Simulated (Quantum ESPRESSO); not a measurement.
Crystal: Rb2PdC2.

```xyz
5
Lattice="5.3581 0.0000 0.0000 -2.6791 4.6403 0.0000 0.0000 0.0000 5.2888" Properties=species:S:1:pos:R:3 pbc="T T T"
Pd    0.0000    0.0000    0.0000
Rb    2.6791    1.5468    3.8212
Rb    0.0000    3.0935    1.4676
C     0.0000    0.0000    3.2743
C     0.0000    0.0000    2.0145
```

| Property | Result |
| --- | --- |
| Program | Quantum ESPRESSO 7.5 |
| Task | single point |
| Functional | PBE |
| Potentials or basis | SSSP 1.3 efficiency PBE |
| Cutoff | 816 eV |
| Density cutoff | 5987 eV |
| k mesh | 6 × 6 × 5 |
| Occupations | fermi-dirac, width 0.05 eV |
| Spin | no spin polarisation |

On this cell: pressure 1.1 GPa; largest force 0.771 eV/Å; band gap on the k mesh 2.00 eV, direct.

The same run follows on a disturbed copy (atoms moved at random, drawn with an rms of 0.05 Å):

```
CELL_PARAMETERS angstrom
5.35810 0.00000 0.00000
-2.67905 4.64025 0.00000
0.00000 0.00000 5.28880
ATOMIC_POSITIONS crystal
Pd 0.00877 0.01182 0.00654
Rb 0.66660 0.34066 0.71567
Rb 0.32889 0.65514 0.27353
C 0.00407 0.99995 0.61530
C 0.99911 0.99858 0.37457
```

What changes?

The energy moves by +10.0 meV/atom; pressure 0.9 GPa; largest force 1.246 eV/Å; band gap on the k mesh 1.95 eV, indirect (least direct gap 1.96 eV).

Forces in eV/Å, atoms in the order of the input:
```
Pd  -0.045 -0.351 -1.195
Rb   0.072 -0.064  0.016
Rb  -0.016  0.162  0.030
C   -0.083  0.150  0.254
C    0.073  0.103  0.895
```

Stress tensor (GPa, compression positive):
```
 0.92  0.08 -0.01
 0.08  1.19 -0.05
-0.01 -0.05  0.65
```

Caveats: an odd mesh through Γ misses points on the zone boundary, where band edges often lie.

Of two timed runs behind this (PBE single point; inputs of 5 atoms), the shorter needed 1.8 min of wall time and the longer 6.2 min, on one thread of Arm Neoverse V2. Launch command: `OMP_NUM_THREADS=1 pw.x -in pw.in > pw.out`. The hosts were shared with other jobs, which can slow a run.
